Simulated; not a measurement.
# What DFT gives for Na2HgO2

```
Na O Hg
1.0
     0.00000    3.44643    0.00000
     3.44643    0.00000    0.00000
     1.72321    1.72321   -6.71513
Na O Hg
2 2 1
Direct
  0.32500 0.32500 0.35000
  0.67500 0.67500 0.65000
  0.14800 0.14800 0.70400
  0.85200 0.85200 0.29600
  0.00000 0.00000 0.00000
```

The numbers come from plane-wave PAW DFT: PBE, no spin polarisation, 420 eV, 8×8×8 Γ-centred k points, methfessel-paxton occupations (width 0.0635 eV). Nothing was relaxed.

(1) Is it stable against the elements?

(2) What does the stress say?

(3) What is the band gap?

(4) How is the charge shared?

Origin: a database entry at a rescaled volume. Caveats: no spin-orbit coupling, which can shift this gap by tenths of an eV.

Results:

(1) -1.08 eV an atom against the elements' usual phases (free molecules for gases, crystals otherwise, with no correction for O₂ or N₂), so it is bound against them; other compounds may still compete. Relaxing would lower it.

(2) The pressure is 0.7 GPa (compression positive), so with the atoms held at these fractions the cell would first expand.

(3) The gap is 1.81 eV, indirect (the least direct gap found is 1.95 eV). A semilocal functional usually gives too small a gap.

(4) Bader charges in e: Na +0.85, Hg +0.61, O -1.16. In the mean Na gives up most and O takes most.

Time and hardware: the run behind this (5 atoms in its input) needed 26 s of wall time on one thread (processor not recorded). The program was a development build.
